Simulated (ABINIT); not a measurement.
# CaF2 (Fluorite) (Fm-3m) in ABINIT: further runs

The runs below take CaF2 (Fluorite) through equation of state, band structure, with WC, LDA, PBE.

Everything below comes from runs of ABINIT 10.8.3 (patched build). Logs are shortened: lines on timing, memory, paths and dates and some standing lists are left out, and cuts for length are marked. The log counts tension as positive stress, the text compression.

## Step 1: The structure

The structure is cubic, space group Fm-3m (No. 225). Conventional cell: a = 5.462 Å, b = 5.462 Å, c = 5.462 Å, α = 90.00°, β = 90.00°, γ = 90.00°. Ca (site symmetry m-3m) has 8 F at 2.37 Å as nearest neighbours. F (site symmetry -43m) is surrounded by 4 Ca at 2.37 Å.

## Step 2: Equation of state, WC

Contents of run.abi:

```
# Datasets: one volume each
ndtset 7
getwfk -1
scalecart1 3*0.9795861087
scalecart2 3*0.9864848297
scalecart3 3*0.9932883884
scalecart4 3*1.0000000000
scalecart5 3*1.0066227096
scalecart6 3*1.0131594038
scalecart7 3*1.0196128224

# Pseudopotentials
pp_dirpath "./"
pseudos "Ca.GGA_PBE-JTH.xml, F.GGA_PBE-JTH.xml"

# Structure
acell 3.8622172388 3.8622172388 3.8622172388 Angstrom
rprim
     0.0000000000     0.7071067812     0.7071067812
     0.7071067812     0.0000000000     0.7071067812
     0.7071067812     0.7071067812     0.0000000000
ntypat 2
znucl 20 9
natom 3
typat 1 2 2
xred
     0.0000000000     0.0000000000     0.0000000000
     0.7500000000     0.7500000000     0.7500000000
     0.2500000000     0.2500000000     0.2500000000

# Plane-wave basis
ecut 23.0
pawecutdg 45.0

# k points
kptopt 1
ngkpt 8 8 8
nshiftk 1
shiftk 0.0 0.0 0.0

# Exchange and correlation
ixc 23

# Bands and occupations
nband 16
occopt 3
tsmear 0.05 eV

# SCF cycle
nstep 100
tolvrs 1.0e-9

# Output
iomode 3
prtwf 1
prtden 0
prteig 0
prtebands 0
enunit 2
```

Potentials or basis: JTH PAW PBE v2.0.

Launch:

```sh
$ abinit run.abi > log 2>&1
```

run.abo:

```text
.Version 10.8.3 of ABINIT
 DATASET    1 : space group Fm -3 m (#225); Bravais cF (face-center cubic)
================================================================================
 Values of the parameters that define the memory need for DATASET  1.
     intxc =       0    ionmov =       0      iscf =      17    lmnmax =      18
     lnmax =       6     mgfft =      32  mpssoang =       3    mqgrid =    3001
     natom =       3  nloc_mem =       2    nspden =       1   nspinor =       1
    nsppol =       1      nsym =      48    n1xccc =       1    ntypat =       2
    occopt =       3   xclevel =       2
       mpw =        1374          nfft =       32768          nkpt =          29
 PAW method is used; the additional fine FFT grid is defined by:
   mgfftf=        45    nfftf =     91125
================================================================================
================================================================================
[... 71 lines left out ...]
 DATASET    7 : space group Fm -3 m (#225); Bravais cF (face-center cubic)
================================================================================
 Values of the parameters that define the memory need for DATASET  7.
     intxc =       0    ionmov =       0      iscf =      17    lmnmax =      18
     lnmax =       6     mgfft =      36  mpssoang =       3    mqgrid =    3001
     natom =       3  nloc_mem =       2    nspden =       1   nspinor =       1
    nsppol =       1      nsym =      48    n1xccc =       1    ntypat =       2
    occopt =       3   xclevel =       2
       mpw =        1545          nfft =       46656          nkpt =          29
 PAW method is used; the additional fine FFT grid is defined by:
   mgfftf=        48    nfftf =    110592
================================================================================
================================================================================

--------------------------------------------------------------------------------
------------- Echo of variables that govern the present computation ------------
--------------------------------------------------------------------------------
 -outvars: echo values of preprocessed input variables --------
            acell      7.2985328201E+00  7.2985328201E+00  7.2985328201E+00 Bohr
              amu      4.00780000E+01  1.89984032E+01
             ecut      2.30000000E+01 Hartree
           enunit           2
           getwfk          -1
              ixc          23
           jdtset        1    2    3    4    5    6    7
         kptrlatt        8    0    0      0    8    0      0    0    8
          kptrlen1     5.71963309E+01
          kptrlen2     5.75991352E+01
          kptrlen3     5.79963832E+01
          kptrlen4     5.83882626E+01
          kptrlen5     5.87749511E+01
          kptrlen6     5.91566173E+01
          kptrlen7     5.95334212E+01
            natom           3
            nband          16
           ndtset           7
            ngfft1         32      32      32
            ngfft2         32      32      32
            ngfft3         32      32      32
            ngfft4         32      32      32
            ngfft5         32      32      32
            ngfft6         32      32      32
            ngfft7         36      36      36
          ngfftdg1         45      45      45
          ngfftdg2         45      45      45
          ngfftdg3         45      45      45
          ngfftdg4         48      48      48
          ngfftdg5         48      48      48
          ngfftdg6         48      48      48
          ngfftdg7         48      48      48
             nkpt          29
            nstep         100
             nsym          48
           ntypat           2
           occopt           3
        pawecutdg      4.50000000E+01 Hartree
         pawxcdev           0
           prtden           0
        prtebands           0
           prteig           0
            rprim1     0.0000000000E+00  6.9267198023E-01  6.9267198023E-01
                       6.9267198023E-01  0.0000000000E+00  6.9267198023E-01
                       6.9267198023E-01  6.9267198023E-01  0.0000000000E+00
            rprim2     0.0000000000E+00  6.9755011263E-01  6.9755011263E-01
                       6.9755011263E-01  0.0000000000E+00  6.9755011263E-01
                       6.9755011263E-01  6.9755011263E-01  0.0000000000E+00
[... 23 lines left out ...]
           xangst2     0.0000000000E+00  0.0000000000E+00  0.0000000000E+00
                       4.0411351049E+00  4.0411351049E+00  4.0411351049E+00
                       1.3470450350E+00  1.3470450350E+00  1.3470450350E+00
           xangst3     0.0000000000E+00  0.0000000000E+00  0.0000000000E+00
                       4.0690058831E+00  4.0690058831E+00  4.0690058831E+00
                       1.3563352944E+00  1.3563352944E+00  1.3563352944E+00
           xangst4     0.0000000000E+00  0.0000000000E+00  0.0000000000E+00
                       4.0965000000E+00  4.0965000000E+00  4.0965000000E+00
                       1.3655000000E+00  1.3655000000E+00  1.3655000000E+00
           xangst5     0.0000000000E+00  0.0000000000E+00  0.0000000000E+00
                       4.1236299299E+00  4.1236299299E+00  4.1236299299E+00
                       1.3745433100E+00  1.3745433100E+00  1.3745433100E+00
           xangst6     0.0000000000E+00  0.0000000000E+00  0.0000000000E+00
                       4.1504074977E+00  4.1504074977E+00  4.1504074977E+00
[... 10 lines left out ...]
            xcart3     0.0000000000E+00  0.0000000000E+00  0.0000000000E+00
                       7.6893067238E+00  7.6893067238E+00  7.6893067238E+00
                       2.5631022413E+00  2.5631022413E+00  2.5631022413E+00
            xcart4     0.0000000000E+00  0.0000000000E+00  0.0000000000E+00
                       7.7412630748E+00  7.7412630748E+00  7.7412630748E+00
                       2.5804210249E+00  2.5804210249E+00  2.5804210249E+00
            xcart5     0.0000000000E+00  0.0000000000E+00  0.0000000000E+00
                       7.7925312121E+00  7.7925312121E+00  7.7925312121E+00
                       2.5975104040E+00  2.5975104040E+00  2.5975104040E+00
            xcart6     0.0000000000E+00  0.0000000000E+00  0.0000000000E+00
                       7.8431334816E+00  7.8431334816E+00  7.8431334816E+00
                       2.6143778272E+00  2.6143778272E+00  2.6143778272E+00
            xcart7     0.0000000000E+00  0.0000000000E+00  0.0000000000E+00
                       7.8930910927E+00  7.8930910927E+00  7.8930910927E+00
                       2.6310303642E+00  2.6310303642E+00  2.6310303642E+00
             xred      0.0000000000E+00  0.0000000000E+00  0.0000000000E+00
                       7.5000000000E-01  7.5000000000E-01  7.5000000000E-01
                       2.5000000000E-01  2.5000000000E-01  2.5000000000E-01
            znucl       20.00000    9.00000

================================================================================

 chkinp: Checking input parameters for consistency, jdtset=   1.

 chkinp: Checking input parameters for consistency, jdtset=   2.
[... 40 lines left out ...]
 getcut: wavevector=  0.0000  0.0000  0.0000  ngfft=  45  45  45
         ecut(hartree)=     45.000   => boxcut(ratio)=   2.03799

--- Pseudopotential description ------------------------------------------------
- pspini: atom type   1  psp file is ./Ca.GGA_PBE-JTH.xml
 Pseudopotential format is: paw10
 basis_size (lnmax)=  6 (lmn_size= 18), orbitals=   0   0   1   1   2   2
 Spheres core radius: rc_sph= 1.91415326
 Shapefunction is SIN type: shapef(r)=[sin(pi*r/rshp)/(pi*r/rshp)]**2
 Radius for shape functions =  1.70813664
 Compensation charge density is not taken into account in XC energy/potential

- pspini: atom type   2  psp file is ./F.GGA_PBE-JTH.xml
 Pseudopotential format is: paw10
 basis_size (lnmax)=  4 (lmn_size=  8), orbitals=   0   0   1   1
 Spheres core radius: rc_sph= 1.40288605
 Shapefunction is SIN type: shapef(r)=[sin(pi*r/rshp)/(pi*r/rshp)]**2
 Radius for shape functions =  1.20455331
 Compensation charge density is not taken into account in XC energy/potential

   6.63721049E+02                                ecore*ucvol(ha*bohr**3)
--------------------------------------------------------------------------------

[... 1188 lines left out ...]
 getcut: wavevector=  0.0000  0.0000  0.0000  ngfft=  36  36  36
         ecut(hartree)=     23.000   => boxcut(ratio)=   2.24080

 getcut : COMMENT -
  Note that boxcut > 2.2 ; recall that boxcut=Gcut(box)/Gcut(sphere) = 2
  is sufficient for exact treatment of convolution.
  Such a large boxcut is a waste : you could raise ecut
  e.g. ecut=   28.871746 Hartrees makes boxcut=2

 Fine grid specifications (used for densities):

 getcut: wavevector=  0.0000  0.0000  0.0000  ngfft=  48  48  48
         ecut(hartree)=     45.000   => boxcut(ratio)=   2.13599
--------------------------------------------------------------------------------
[... 161 lines left out ...]
-Cartesian components of stress tensor (GPa)         [Pressure= -5.9816E+00 GPa]
- sigma(1 1)=  5.98155267E+00  sigma(3 2)=  0.00000000E+00
- sigma(2 2)=  5.98155267E+00  sigma(3 1)=  0.00000000E+00
- sigma(3 3)=  5.98155267E+00  sigma(2 1)=  0.00000000E+00

== END DATASET(S) ==============================================================
================================================================================

 -outvars: echo values of variables after computation  --------
            acell      7.2985328201E+00  7.2985328201E+00  7.2985328201E+00 Bohr
           etotal1    -8.6012673573E+01
           etotal2    -8.6013158417E+01
           etotal3    -8.6013276499E+01
           etotal4    -8.6013052823E+01
           etotal5    -8.6012556759E+01
           etotal6    -8.6011806859E+01
           etotal7    -8.6010827824E+01
            fcart1    -8.3221583715E-31  8.3221583715E-31 -2.7740527905E-31
                       1.2483237557E-30 -4.1610791857E-31 -6.9351319762E-31
                      -4.1610791857E-31 -4.1610791857E-31  9.7091847667E-31
            fcart2     3.4433164816E-32  3.4433164816E-32 -3.4433164816E-32
                      -6.8866329632E-32 -6.8866329632E-32  6.8866329632E-32
                       3.4433164816E-32  3.4433164816E-32 -3.4433164816E-32
            fcart3    -0.0000000000E+00 -0.0000000000E+00 -0.0000000000E+00
                      -0.0000000000E+00 -0.0000000000E+00 -0.0000000000E+00
                      -0.0000000000E+00 -0.0000000000E+00 -0.0000000000E+00
            fcart4    -0.0000000000E+00 -0.0000000000E+00 -0.0000000000E+00
[... 52 lines left out ...]
           xangst3     0.0000000000E+00  0.0000000000E+00  0.0000000000E+00
                       4.0690058831E+00  4.0690058831E+00  4.0690058831E+00
                       1.3563352944E+00  1.3563352944E+00  1.3563352944E+00
           xangst4     0.0000000000E+00  0.0000000000E+00  0.0000000000E+00
                       4.0965000000E+00  4.0965000000E+00  4.0965000000E+00
                       1.3655000000E+00  1.3655000000E+00  1.3655000000E+00
           xangst5     0.0000000000E+00  0.0000000000E+00  0.0000000000E+00
                       4.1236299299E+00  4.1236299299E+00  4.1236299299E+00
                       1.3745433100E+00  1.3745433100E+00  1.3745433100E+00
           xangst6     0.0000000000E+00  0.0000000000E+00  0.0000000000E+00
                       4.1504074977E+00  4.1504074977E+00  4.1504074977E+00
                       1.3834691659E+00  1.3834691659E+00  1.3834691659E+00
           xangst7     0.0000000000E+00  0.0000000000E+00  0.0000000000E+00
                       4.1768439270E+00  4.1768439270E+00  4.1768439270E+00
                       1.3922813090E+00  1.3922813090E+00  1.3922813090E+00
             xred      0.0000000000E+00  0.0000000000E+00  0.0000000000E+00
                       7.5000000000E-01  7.5000000000E-01  7.5000000000E-01
                       2.5000000000E-01  2.5000000000E-01  2.5000000000E-01
 Calculation completed.
```

It took 2.1 min on 1 thread of Arm Neoverse V2, shared host; peak memory 0.16 GiB.

What came out:

* Equilibrium volume: 13.26 Å³/atom
* Bulk modulus: 87 GPa
* Pressure derivative of the bulk modulus: 5.3 (rough: it moves with the points fitted)

Energy against volume, from the lowest point:
| volume (Å³/atom) | energy (meV/atom) |
| --- | --- |
| 12.764 | 5.47 |
| 13.036 | 1.07 |
| 13.308 | 0.00 |
| 13.579 | 2.03 |
| 13.851 | 6.53 |
| 14.122 | 13.33 |
| 14.394 | 22.21 |

Caveat: pressures at fixed basis lie under the slope of the energies; the PAW data sets were made with another functional, which shifts forces and pressure a little.

## Step 3: Band structure, LDA

Contents of run.abi:

```
ndtset 2

pp_dirpath "./"
pseudos "Ca.upf, F.upf"

acell 3.8622172388 3.8622172388 3.8622172388 Angstrom
rprim
     0.0000000000     0.7071067812     0.7071067812
     0.7071067812     0.0000000000     0.7071067812
     0.7071067812     0.7071067812     0.0000000000
ntypat 2
znucl 20 9
natom 3
typat 1 2 2
xred
     0.0000000000     0.0000000000     0.0000000000
     0.7500000000     0.7500000000     0.7500000000
     0.2500000000     0.2500000000     0.2500000000

ecut 42.0

ixc 7

occopt 3
tsmear 0.00183747

nstep 100

iomode 3
prtwf 0
prteig 0
prtebands 0
prtden1 1
prtvha1 1
prtvclmb1 1
prtpot1 1
prtelf1 1

kptopt1 1
ngkpt1 8 8 8
nshiftk1 1
shiftk1 0.0 0.0 0.0
nband1 16
tolvrs1 1.0e-10

iscf2 -2
getden2 1
nband2 20
nbdbuf2 2
tolwfr2 1.0e-12
kptopt2 -9
ndivsm2 6
prteig2 1
kptbounds2
     0.0000000000     0.0000000000     0.0000000000
     0.5000000000     0.0000000000     0.5000000000
     0.5000000000     0.2500000000     0.7500000000
     0.3750000000     0.3750000000     0.7500000000
     0.0000000000     0.0000000000     0.0000000000
     0.5000000000     0.5000000000     0.5000000000
     0.6250000000     0.2500000000     0.6250000000
     0.5000000000     0.2500000000     0.7500000000
     0.5000000000     0.5000000000     0.5000000000
     0.3750000000     0.3750000000     0.7500000000
```

Potentials or basis: PseudoDojo NC SR LDA v0.4.1 standard.

Launch:

```sh
$ abinit run.abi > log 2>&1
```

It took 2.8 min on 1 thread of Arm Neoverse V2, shared host; peak memory 0.18 GiB.

Results (log left out):

- Free energy: -2397.3351 eV
- Pressure: -6.7 GPa
- Band gap on the k mesh: 6.95 eV, indirect (least direct gap 7.21 eV)
- Band gap along the path: 6.95 eV, indirect (least direct gap 7.21 eV)
- Valence electrons inside the program's atomic spheres: Ca 7.56; F 7.04

Levels at the corners of the path, in eV from the valence-band top:
| point | band 10 | band 11 | band 12 | band 13 | band 14 | band 15 |
| --- | --- | --- | --- | --- | --- | --- |
| Γ | -0.26 | -0.26 | -0.26 | 6.95 | 9.07 | 9.07 |
| X | -0.37 | -0.37 | 0.00 | 7.90 | 9.45 | 10.04 |
| W | -1.06 | -0.28 | -0.09 | 8.23 | 9.67 | 9.87 |
| K | -0.66 | -0.45 | -0.10 | 8.16 | 9.64 | 9.74 |
| Γ | -0.26 | -0.26 | -0.26 | 6.95 | 9.07 | 9.07 |
| L | -1.27 | -0.85 | -0.85 | 9.28 | 9.28 | 9.68 |
| U | -0.66 | -0.45 | -0.10 | 8.16 | 9.64 | 9.74 |
| W | -1.06 | -0.28 | -0.09 | 8.23 | 9.67 | 9.87 |
| L | -1.27 | -0.85 | -0.85 | 9.28 | 9.28 | 9.68 |
| K | -0.66 | -0.45 | -0.10 | 8.16 | 9.64 | 9.74 |

Expect the measured gap to be larger: semilocal functionals such as LDA lack the derivative discontinuity.

## Step 4: Band structure, PBE

Changes to run.abi since step 3:

```diff
@@ -1,3 +1,5 @@
+# Datasets: ground state, then fixed potential
 ndtset 2
 
+# Pseudopotentials
 pp_dirpath "./"
@@ -5,7 +7,8 @@
 
-acell 3.8622172388 3.8622172388 3.8622172388 Angstrom
+# Structure
+acell 3*1.0
 rprim
-     0.0000000000     0.7071067812     0.7071067812
-     0.7071067812     0.0000000000     0.7071067812
-     0.7071067812     0.7071067812     0.0000000000
+     0.0000000000     5.1608420464     5.1608420464
+     5.1608420464     0.0000000000     5.1608420464
+     5.1608420464     5.1608420464     0.0000000000
 ntypat 2
@@ -19,11 +22,16 @@
 
+# Plane-wave basis
 ecut 42.0
 
-ixc 7
+# Exchange and correlation
+ixc 11
 
+# Bands and occupations
 occopt 3
-tsmear 0.00183747
+tsmear 0.05 eV
 
+# SCF cycle
 nstep 100
 
+# Output
 iomode 3
@@ -32,2 +40,3 @@
 prtebands 0
+enunit 1
 prtden1 1
@@ -38,2 +47,3 @@
 
+# Dataset 1
 kptopt1 1
@@ -45,2 +55,3 @@
 
+# Dataset 2: bands along G-X-W-K-G-L-U-W-L-K
 iscf2 -2
@@ -51,3 +62,3 @@
 kptopt2 -9
-ndivsm2 6
+ndivsm2 5
 prteig2 1
```

Potentials or basis: PseudoDojo NC SR PBE v0.5 standard.

Launch:

```sh
$ abinit run.abi > log 2>&1
```

Wall time 2.5 min (1 thread of Arm Neoverse V2, shared host); peak memory 0.17 GiB.

Results (log left out):

- Free energy: -2402.3712 eV
- Pressure: 1.9 GPa
- Band gap on the k mesh: 7.33 eV, indirect (least direct gap 7.59 eV)
- Band gap along the path: 7.33 eV, indirect (least direct gap 7.59 eV)
- Valence electrons inside the program's atomic spheres: Ca 7.57; F 7.07

Levels at the corners of the path, in eV from the valence-band top:
```csv
point,band 8,band 9,band 10,band 11,band 12,band 13,band 14,band 15,band 16,band 17
Γ,-2.09,-2.09,-0.25,-0.25,-0.25,7.33,9.19,9.19,11.23,11.23
X,-1.64,-1.64,-0.36,-0.36,0.00,8.14,9.54,10.10,10.88,10.88
W,-2.11,-1.03,-1.03,-0.28,-0.09,8.46,9.76,9.95,9.95,10.90
K,-1.72,-1.49,-0.64,-0.44,-0.10,8.40,9.73,9.83,10.35,10.88
Γ,-2.09,-2.09,-0.25,-0.25,-0.25,7.33,9.19,9.19,11.23,11.23
L,-1.50,-1.28,-1.23,-0.83,-0.83,9.40,9.40,9.77,10.77,10.96
U,-1.72,-1.49,-0.64,-0.44,-0.10,8.40,9.73,9.83,10.35,10.88
W,-2.11,-1.03,-1.03,-0.28,-0.09,8.46,9.76,9.95,9.95,10.90
L,-1.50,-1.28,-1.23,-0.83,-0.83,9.40,9.40,9.77,10.77,10.96
K,-1.72,-1.49,-0.64,-0.44,-0.10,8.40,9.73,9.83,10.35,10.88
```

## Step 5: Summary

```tsv
task	level	potentials or basis	cutoff (eV)	fine-grid cutoff	gap on the mesh (eV)	pressure (GPa)
equation of state	WC	JTH PAW PBE v2.0	626	1224.51 eV	-	-
band structure	LDA	PseudoDojo NC SR LDA v0.4.1 standard	1143	-	6.95	-6.7
band structure	PBE	PseudoDojo NC SR PBE v0.5 standard	1143	-	7.33	1.9
```

Alike in all rows: no spin polarisation; cell as given; k mesh 8 × 8 × 8; smearing fermi-dirac 0.05 eV.

Caveats: pressures at fixed basis lie under the slope of the energies (some runs); the PAW data sets were made with another functional, which shifts forces and pressure a little (some runs).

Absolute energies hang on the potentials; compare differences alone.
